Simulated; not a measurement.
## AlAg: strain energy, fitted

AlAg, P-6m2, a = 2.972 Å, c = 4.426 Å. The structure is a Materials Project entry; whether it is the stable form wasn't checked. The program: PBE, PAW, 420 eV, Γ-centred 18×18×10 mesh on 2 atoms, Gaussian smearing 0.10 eV; no spin polarisation. Series: biaxial strain in the a-b plane, c and atoms relaxed; x is the strain in per cent. y is the free energy over the unstrained cell, V0 = 16.933 Å³/atom.

| x (%) | y (meV/atom) |
| --- | --- |
| -3.0 | 14.32 |
| -2.0 | 6.23 |
| -1.0 | 1.47 |
| 0.0 | 0.00 |
| 1.0 | 1.44 |
| 2.0 | ? |
| 3.0 | 12.48 |

Q: Fit y = c2 x² + c3 x³ to the other rows, turn c2 into a modulus, and predict the missing energy.

A: Least squares on the rows shown. y = 1.489 x² − 0.03407 x³. In eV per unit strain² c2 is 14.89; M is the biaxial modulus (E = M V0 ε²): 14.89 × 160.2 / (16.933) = 141 GPa. At x = 2.0 the fit asked for gives 5.68 meV/atom. The run gave 5.74 meV/atom, so the fit is 0.06 meV/atom too low, a small miss on the scale of the series.

Wall-clock times with 2 atoms in the input, where recorded: PBE single point, 11 s; PBE cell relaxation (6 runs), 37 to 60 s each. They ran on one thread (processor not recorded). Each time covers all that its run computed. The program was a development build.
